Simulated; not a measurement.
Crystal: AlPt.

```
Pt Al
1.0
     3.09155    0.00000    0.00000
     0.00000    3.09155    0.00000
     0.00000    0.00000    3.09155
Pt Al
1 1
Direct
  0.50000 0.50000 0.50000
  0.00000 0.00000 0.00000
```

Measurements of this composition are mostly on another form, of space group No. 198.

```yaml
Program: an electronic-structure code
Task: single point
Functional: PBE
Potentials_or_basis: built-in PAW
Cutoff: "420 eV (not typed: the program's choice for these potentials)"
k_mesh: 9 × 9 × 9
Occupations: fermi-dirac, width 0.05 eV
Spin: no spin polarisation
```

On this cell: pressure -0.3 GPa; largest force zero by symmetry; band gap on the k mesh none (metal or under the smearing width).

The same run follows on a disturbed copy (atoms moved at random, drawn with an rms of 0.05 Å):

```
CELL_PARAMETERS angstrom
3.09155 0.00000 0.00000
0.00000 3.09155 0.00000
0.00000 0.00000 3.09155
ATOMIC_POSITIONS crystal
Pt 0.50628 0.51970 0.49067
Al 0.99902 0.99472 0.00385
```

Question: What changes?

Answer: The energy (extrapolated to zero smearing) moves by +7.7 meV/atom; pressure 0.2 GPa; largest force 0.346 eV/Å; band gap on the k mesh none (metal or under the smearing width).

Forces on the atoms (eV/Å):
```
Pt  -0.088 -0.294  0.158
Al   0.088  0.294 -0.158
```

Stress tensor (GPa, compression positive):
```
 0.34  0.22 -0.12
 0.22  0.10 -0.40
-0.12 -0.40  0.29
```

Time and hardware: of two timed runs behind this (PBE single point; inputs of 2 atoms), the shorter took 1 s of wall time and the longer 5.5 s, on 2 threads of Intel Xeon at 2.7 GHz. Launch command: `dft run input.yaml --threads 2 --pin off --max-ram 5120MiB --backend cpu --events-out ev --progress --plain --runs-dir out`. The hosts were shared with other jobs. The program was a development build.
